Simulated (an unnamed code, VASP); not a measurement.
One calculation of MoP, two programs

INCAR

```
PREC = Accurate
ENCUT = 520
EDIFF = 1E-7
ISMEAR = -1
SIGMA = 0.05
LREAL = F
LASPH = T
NELM = 100
ALGO = Normal
ISIF = 2
LWAVE = F
LCHARG = F
GGA = PS
NBANDS = 16
```

The input KPOINTS:

```
Automatic mesh
0
Gamma
  10 10 8
```

POSCAR

```
MoP
1.0
    3.2230000000      0.0000000000      0.0000000000
   -1.6115000000      2.7911998764      0.0000000000
    0.0000000000      0.0000000000      3.1910000000
Mo P
1 1
Direct
    0.0000000000      0.0000000000      0.0000000000
    0.3333333333      0.6666666667      0.5000000000
```

The input input.yaml:

```yaml
crystal:
  lattice:
    - [3.223, 0.0, 0.0]
    - [-1.6115, 2.7911998764, 0.0]
    - [0.0, 0.0, 3.191]
  atoms:
    - { symbol: Mo, position: [0.0, 0.0, 0.0] }
    - { symbol: P, position: [0.3333333333, 0.6666666667, 0.5] }
hamiltonian:
  xc: pbesol
  pseudopotentials: { kind: paw }
kpoints:
  mp_grid: { grid: [10, 10, 8] }
scf:
  occupations: { method: fermi_dirac, width: 0.05 }
output:
  forces: true
  stress: true
  eigenvalues: true
```

Alike in both runs: task single point; functional PBEsol; k mesh 10 × 10 × 8; occupations fermi-dirac, width 0.05 eV; no spin polarisation.

|  | VASP | unnamed code |
| --- | --- | --- |
| version | VASP 6.6.1 | unnamed code |
| potentials or method | VASP PAW PBE potentials, release 64 (Mo_sv, P) | unnamed-code PAW |
| plane-wave cutoff (eV) | 520 | 420 |
| valence electrons in the cell | 19 | 19 |

|  | VASP | unnamed code | unnamed code less VASP |
| --- | --- | --- | --- |
| gap on the k mesh at the Fermi level (eV) | none | none | - |
| pressure (GPa) | -3.5 | -3.8 | -0.34 |
| largest component of the traceless stress (GPa) | 0.76 | 0.81 | +0.054 |

A gap of «none» marks a metal or a gap that the smearing closes.

Caveats: the PAW data sets were made with another functional, which shifts forces and pressure a little (VASP); the PAW data sets come from PBE, with cores solved anew for the run's functional, which leaves a small shift of forces and pressure (unnamed code).

How long it took:

- unnamed code: 1.3 s of wall time on 2 threads of an Arm Neoverse V2, started by `dft run input.yaml --threads 2 --pin off --max-ram 5632MiB --backend cpu --events-out ev --progress --plain --runs-dir out`.

Each time is that of a single run on a shared host, so it is rough. A time includes anything else that the run computed. The unnamed code was a development build. These times show the scale of the cost.
